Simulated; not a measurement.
The cell is Li2HfN2 (P-3m1) from a database of computed structures; cell and atoms were relaxed with r2SCAN. The symmetry is P-3m1 (No. 164, trigonal); a = 3.244 Å, c = 5.423 Å in the conventional setting, 9.88 Å³ an atom. Around Li lie 4 N at 2.07–2.14 Å; around Hf lie 6 N at 2.23 Å; around N lie 4 Li at 2.07–2.14 Å and 3 Hf at 2.23 Å.

The questions ask for values computed with a PAW code on this geometry. Calculated for a static, non-magnetic cell.

Given (12×12×6 mesh): The PBE gap is indirect, 1.87 eV (Γ to L), below the direct gap of 2.69 eV at L.

Problem. Estimate the gap with LDA on 12×12×6.

Solution. The LDA gap is indirect, 1.75 eV (Γ to L), below the direct gap of 2.57 eV at L. The gap differs by -0.12 eV from PBE's.

Problem. Estimate the gap with PBE+SOC on 12×12×6.

Solution. PBE+SOC gives an indirect gap of 1.83 eV, from Γ to L; the least direct gap is 2.62 eV at L. The gap differs by -0.03 eV from PBE's.

Problem. What does DDH-PBE0 give for the gap (6×6×4 mesh)?

Solution. The DDH-PBE0 gap is indirect, 2.84 eV (Γ to L), below the direct gap of 3.73 eV at L. The share of exact exchange is 0.141. The gap differs by +0.97 eV from PBE's.

Problem. What does r2SCAN0 give for the gap (6×6×4 mesh)?

Solution. r2SCAN0 gives an indirect gap of 3.93 eV, from Γ to L; the least direct gap is 4.89 eV at L. The gap differs by +2.06 eV from PBE's.

Problem. Order these levels by the gap that they give, smallest first.
A. PBE0
B. PBE
C. DDH-PBE0
D. r2SCAN0
E. r2SCAN
F. LDA
G. HSE06

Solution. F (1.75 eV), B (1.87 eV), E (2.27 eV), C (2.84 eV), G (2.93 eV), A (3.64 eV), D (3.93 eV).

Problem. Roughly how does the cost of the LDA run (12×12×6) compare with r2SCAN's (12×12×6)?

Solution. About 0.7 times as much (5 core-seconds against 8 core-seconds, on 4 threads of Intel(R) Xeon(R) 6975P-C (Granite Rapids) (shared host)).

Problem. Relaxed again with PBEsol, is the cell stable at the zone centre, and where do its optical modes lie?

Solution. The zone-centre optical frequencies run from 198 to 643 cm⁻¹, none imaginary (the rest of the zone wasn't tested). With the long-range field the highest mode reaches 678 cm⁻¹. By the program's warning the force constants, and with them frequencies and ε⁰, aren't converged on this mesh.

Problem. What do these levels agree on?

Solution. r2SCAN covers 37 % of the step from PBE to HSE06, while HSE06 needs about 9 times r2SCAN's rough cost (on a coarser mesh). For gaps to 0.1 eV, spin-orbit coupling (up to 0.065 eV on PBE's least or direct gap) is at the margin. Among these functionals the gap stays indirect.

Only the levels marked +SOC include spin-orbit coupling.
